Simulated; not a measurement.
**LuN: from the listed structure to its properties**

The task here is to estimate one member of a computed series from the others.

Computed with an electronic-structure code (DFT PBE, scalar-relativistic, plane waves, PAW, unless a step's input says otherwise).

### The starting structure

Symmetry: Fm-3m, No. 225, cubic system. The conventional cell has a = 4.766 Å, b = 4.766 Å, c = 4.766 Å, α = 90.00°, β = 90.00°, γ = 90.00°. Lu (site symmetry m-3m) is surrounded by 6 N at 2.38 Å. Around N (site symmetry m-3m) lie 6 Lu at 2.38 Å.

As a file:

```
Lu N
1.0
     0.00000    2.38300    2.38300
     2.38300    0.00000    2.38300
     2.38300    2.38300    0.00000
Lu N
1 1
Cartesian
  0.0000 0.0000 0.0000
  2.3830 2.3830 2.3830
```

Source of the structure: the Crystallography Open Database.

The first run:

(A quick probe on a coarse mesh, which set the mesh and smearing, is not shown.)

input.yaml reads:

```yaml
crystal:
  lattice:
    - [0.0, 2.383, 2.383]
    - [2.383, 0.0, 2.383]
    - [2.383, 2.383, 0.0]
  atoms:
    - { symbol: Lu, position: [0.0, 0.0, 0.0] }
    - { symbol: "N", position: [0.5, 0.5, 0.5] }
basis:
  ecutwfc: 420
kpoints:
  mp_grid: { grid: [16, 16, 16] }
hamiltonian:
  xc: pbe
scf:
  occupations: { method: gaussian, width: 0.1 }
output:
  forces: true
  stress: true
  eigenvalues: true
  write_density: true
  write_potential: true
  elf: true
  volumetric_format: npy
relax:
  adjacent_minimum: "off"
  f_tol: 0.005
  max_steps: 80
  cell: { stress_tol: 0.05 }
```

On the command line:

```sh
dft run input.yaml --threads 1 --pin off --max-ram 2560MiB --backend cpu --events-out ev --progress --plain --runs-dir out
```

Among the steps run: The relaxation; Electronic structure at the relaxed geometry; Back to the database's cell; The cell scaled to 0.97 of its volume; Point at V/V0 = 1.03; Volume × 0.94; Volume × 1.06; Volume × 0.91; Volume × 1.10; Point at V/V0 = 0.88.

One table of the session follows, with a row left open; its other results are not shown here.

It belongs to the step «Equation of state». 

```
volume (Å³/atom)  energy above the lowest point (meV/atom)  pressure (GPa)  gap on the mesh (eV)
          11.879                                     127.9           28.13                  0.00
          12.284                                      68.0           19.42                  0.00
          12.689                                      28.6           11.94                  0.00
          13.093                                       6.8            5.51                  0.00
          13.498                                       0.0           -0.01                  0.00
          13.903                                       6.1           -4.75                  0.00
          14.308                                         ?               ?                     ?
          14.848                                      61.1          -13.39                  0.20
```

Estimate the missing values for volume (Å³/atom) = 14.308.

Worked estimate for «energy above the lowest point (meV/atom)». A straight line through the neighbours (13.903, 6.1) and (14.848, 61.1) gives 6.1 + (61.1 − 6.1) × (14.308 − 13.903) / (14.848 − 13.903) = 29.7; a parabola fitted to 3 rows on both sides gives 22.7.

**Answer.** energy above the lowest point (meV/atom): 23.4; pressure (GPa): -8.83; gap on the mesh (eV): 0.09. In «energy above the lowest point (meV/atom)» the line misses by +6.3 and the parabola by -0.7.

Wall-clock times with 2 atoms in the input, where recorded: PBE single point (10 runs), 0.98 to 53 s each; PBE cell relaxation, 26 s. They ran on one thread of Arm Neoverse V1 or Intel Xeon Platinum 8488C (Sapphire Rapids), where recorded. This isn't a like-for-like benchmark. Some hosts were shared, so the times are rough. The program was a development build.
